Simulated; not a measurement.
**Notes on ScH2**

```
Sc H
1.0
     0.00000    2.40059    2.40059
     2.40059    0.00000    2.40059
     2.40059    2.40059    0.00000
Sc H
1 2
Direct
  0.00000 0.00000 0.00000
  0.25000 0.25000 0.25000
  0.75000 0.75000 0.75000
```

Single point with PBE, no spin polarisation. Cutoff 420 eV, PAW datasets, 12×12×12 Γ-centred k mesh, fermi-dirac filling (width 0.1 eV).

Task: Describe some of the short contacts.

Result: Sc–H at 2.08 Å: least valence density 0.25 e/Å³ and ELF 0.15 there. H–H at 2.40 Å: least valence density 0.14 e/Å³ and ELF 0.18 there. Both are smooth PAW fields, read partly inside the augmentation spheres.

Task: How is the charge shared?

Result: Bader charges in e: Sc +1.56, H -0.78. In the mean Sc gives up most and H takes most.

Task: Is the cell too large or too small?

Result: The pressure is -1.4 GPa (compression positive), so with the atoms held at these fractions the cell would first shrink.

Task: Metal or insulator?

Result: It is a metal, with about 0.76 states/eV a cell as the mean within 0.25 eV of the Fermi level, mostly Sc d (92 %).

Origin: a database entry at a rescaled volume.

The run behind this (3 atoms in its input) took 11 s (wall time) on one thread (processor not recorded). The program was a development build.
